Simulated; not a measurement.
# Ba2ZnWO6: the band gap up the ladder of functionals

An exercise on one series of results from a longer session: the logs are not shown, and one member is left open.

The runs shown are made with an electronic-structure code. PAW datasets, plane waves. Calculated at 0 K for a non-magnetic cell.

### Starting point

The cell was relaxed beforehand with r2SCAN.

It is cubic, Fm-3m (No. 225); a = 8.126 Å in the conventional setting, 13.42 Å³ an atom. Around Ba lie 12 O at 2.87 Å; around Zn lie 6 O at 2.14 Å; around W lie 6 O at 1.93 Å; around O lie 1 W at 1.93 Å and 1 Zn at 2.14 Å and 4 Ba at 2.87 Å.

The structure in full:

```xyz
10
Lattice="0.0000 4.0632 4.0632 4.0632 0.0000 4.0632 4.0632 4.0632 0.0000" Properties=species:S:1:pos:R:3 pbc="T T T"
Ba    2.0316    2.0316    2.0316
Ba    6.0948    6.0948    6.0948
Zn    4.0632    4.0632    4.0632
W     0.0000    0.0000    0.0000
O     1.9279    4.0632    4.0632
O     4.0632    1.9279    4.0632
O     6.1985    4.0632    4.0632
O     4.0632    6.1985    4.0632
O     4.0632    4.0632    1.9279
O     4.0632    4.0632    6.1985
```

Set-up of the first run:

Input file input.yaml:

```yaml
crystal:
  lattice:
    - [0.0, 4.0632129367, 4.0632129367]
    - [4.0632129367, 0.0, 4.0632129367]
    - [4.0632129367, 4.0632129367, 0.0]
  atoms:
    - { symbol: Ba, position: [0.25, 0.25, 0.25] }
    - { symbol: Ba, position: [0.75, 0.75, 0.75] }
    - { symbol: Zn, position: [0.5, 0.5, 0.5] }
    - { symbol: W, position: [0.0, 0.0, 0.0] }
    - { symbol: O, position: [0.762758718, 0.237241282, 0.237241282] }
    - { symbol: O, position: [0.237241282, 0.762758718, 0.237241282] }
    - { symbol: O, position: [0.237241282, 0.762758718, 0.762758718] }
    - { symbol: O, position: [0.762758718, 0.237241282, 0.762758718] }
    - { symbol: O, position: [0.237241282, 0.237241282, 0.762758718] }
    - { symbol: O, position: [0.762758718, 0.762758718, 0.237241282] }
kpoints:
  mp_grid: { grid: [6, 6, 6] }
  band_path:
    path:
      - [[0.0, 0.0, 0.0], [0.5, -1.230512376564e-34, 0.5], [0.625, 0.25, 0.625]]
      - [[0.375, 0.375, 0.75], [0.0, 0.0, 0.0], [0.5, 0.5, 0.5], [0.5, 0.25, 0.75], [0.5, -1.230512376564e-34, 0.5]]
    npoints: 10
hamiltonian:
  xc: pbe
scf:
  occupations: { method: fermi_dirac, width: 0.02 }
  n_extra_bands: 6
output:
  forces: true
  stress: true
  eigenvalues: true
```

Launch:

```console
$ dft run input.yaml --threads 2 --pin off --max-ram 18432MiB --backend cpu --events-out ev --progress --plain --runs-dir out
```

Among the steps run: PBE bands along the symmetry lines; r2SCAN; Single point with HSE06; Single point with PBE+SOC; PBE0 at the same geometry.

One of the session's tables, all rows but one given; the rest of the session is left out.

| level | gap (eV) |
| --- | --- |
| PBE | 3.09 |
| r2SCAN | 3.43 |
| HSE06 | 4.51 |
| PBE+SOC | 3.02 |
| PBE0 | ? |

**Question.** Estimate the row for PBE0.

As computed: gap (eV): 5.27. In the column «gap (eV)» it is the highest.

Meshes: PBE 6×6×6, r2SCAN 6×6×6, HSE06 4×4×4, PBE+SOC 6×6×6, PBE0 4×4×4

What this shows: PBE+SOC gives the least gap, 3.02 eV, and PBE0 the largest, 5.27 eV. PBE reaches 69 % of the HSE06 value, and r2SCAN 76 %. PBE0 lies 0.76 eV above HSE06, which differs from it by screening the long-range exchange.

To keep in mind: Warnings in the runs' records: stress exchange threshold loose, stress scf threshold loose.

Time and hardware: 5 timed runs behind this (inputs of 10 atoms) took 5.7 to 65 s of wall time each (median 9.3 s), on 2 threads of AMD EPYC 7R13 (Zen 3), plus one NVIDIA H100 GPU for 3 of the runs. Of these: PBE band structure, 5.7 s on 2 threads; r2SCAN single point, 6.9 s on 2 threads; PBE0 single point, 55 s on one NVIDIA H100 GPU, with 2 threads; HSE06 single point, 65 s on one NVIDIA H100 GPU, with 2 threads. Each time covers all that its run computed. The hosts were shared, so the times are rough. The program was a development build.
